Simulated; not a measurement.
Crystal: CuO.

```xyz
4
Lattice="2.3446 -1.7134 0.0000 2.3446 1.7134 0.0000 -0.8605 0.0000 5.0594" Properties=species:S:1:pos:R:3 pbc="T T T"
Cu    1.1723    0.8457    0.0000
Cu    0.7420   -0.8457    2.5297
O     2.0724   -0.2841    1.2836
O     1.6421    0.2841    3.8133
```

Program: an electronic-structure code. Alike in all runs: no spin polarisation; cell as given; k mesh 10 × 10 × 5; smearing fermi-dirac 0.05 eV.

Q: Order these runs on this cell by their pressure, lowest first.
A. level r2SCAN+U; potentials or basis built-in PAW; U Cu d U = 4.5 eV; cutoff (eV) 500; points for each segment of the path 14; hubbard projectors ortho-atomic (the default); double counting fll (the default)
B. level PBEsol; potentials or basis built-in PAW; cutoff (eV) 420
C. level PBE; potentials or basis PseudoDojo standard (PBE files); cutoff (eV) 1252; points for each segment of the path 14
D. level BLYP; potentials or basis built-in PAW; cutoff (eV) 420; points for each segment of the path 14
E. level LDA; potentials or basis built-in PAW; cutoff (eV) 420; points for each segment of the path 14

A: E (-9.6 GPa), B (-2.7 GPa), A (0.6 GPa), C (5.5 GPa), D (12.4 GPa).

Caveats: the run has no spin polarisation; the PAW data sets come from PBE, with cores solved anew for the run's functional, which leaves a small shift of forces and pressure (some runs); U without spin polarisation on a metal has little footing (some runs).

Run times: 5 timed runs behind this (inputs of 4 atoms) took 18 to 54 s of wall time each (median 28 s), on 2 threads of Arm Neoverse V1 or Arm Neoverse V2. For example: LDA band structure, 18 s; BLYP band structure, 19 s; r2SCAN+U band structure, 40 s; PBE band structure, 54 s. The times give a sense of scale, and aren't a controlled comparison. The hosts were shared with other jobs. The program was a development build.
